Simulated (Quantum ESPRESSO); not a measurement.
## ScF3 under changes of volume

One of the cells (16.150 Å³/atom); the others are scaled copies at fixed shape and fractional positions:

```
Sc F
1.0
     4.01245    0.00000    0.00000
     0.00000    4.01245    0.00000
     0.00000    0.00000    4.01245
Sc F
1 3
Cartesian
  0.0000 0.0000 0.0000
  0.0000 0.0000 2.0062
  0.0000 2.0062 0.0000
  2.0062 0.0000 0.0000
```

| Item | Value |
| --- | --- |
| Program | Quantum ESPRESSO 7.5 |
| Functional | r2SCAN |
| Potentials or basis | SG15 PBE 1.2 |
| Cutoff | 1197 eV |
| Density cutoff | 4789 eV |
| k mesh | 5 × 5 × 5 |
| Occupations | fermi-dirac, width 0.05 eV |
| Spin | no spin polarisation |

```tsv
volume (Å³/atom)	energy over the lowest point (meV/atom)	pressure (GPa)	gap on the mesh (eV)
15.181	29.59	8.6	7.70
15.504	14.91	5.9	7.58
15.827	?	?	?
16.150	0.61	1.3	7.35
16.473	0.00	-0.7	7.24
16.796	3.17	-2.5	7.13
17.119	9.74	-4.1	7.02
```

Task: What does the run at 15.827 Å³/atom give?

Result: Energy over the lowest point 5.42 meV/atom; pressure 3.5 GPa; gap on the mesh 7.47 eV.

Worked out: A Birch-Murnaghan fit of order 3 (a polynomial in V^(-2/3)) to the other rows has its minimum at 16.36 Å³/atom with B0 = V·E''(V) = 98 GPa and B' = 4.3. It gives 5.42 meV/atom at 15.827 Å³/atom, against the run's 5.42, and -dE/dV = 3.5 GPa, against 3.5. A straight line through the other rows of the gap, of slope -5.65 eV per unit of ln V, gives 7.46 eV, against the run's 7.47.

Energies are extrapolated to zero smearing.

Caveats: the potentials were made for another functional, which shifts forces and pressure; an odd mesh through Γ misses points on the zone boundary, where band edges often lie.

Run times: 7 timed runs behind this (r2SCAN single point; inputs of 4 atoms) needed 56 to 63 s of wall time each (median 59 s), on 4 MPI ranks of Intel Xeon 6975P-C (Granite Rapids). Launch command: `OMP_NUM_THREADS=1 mpirun -n 4 pw.x -nk 2 -in pw.in > pw.out`. The hosts were shared with other jobs.
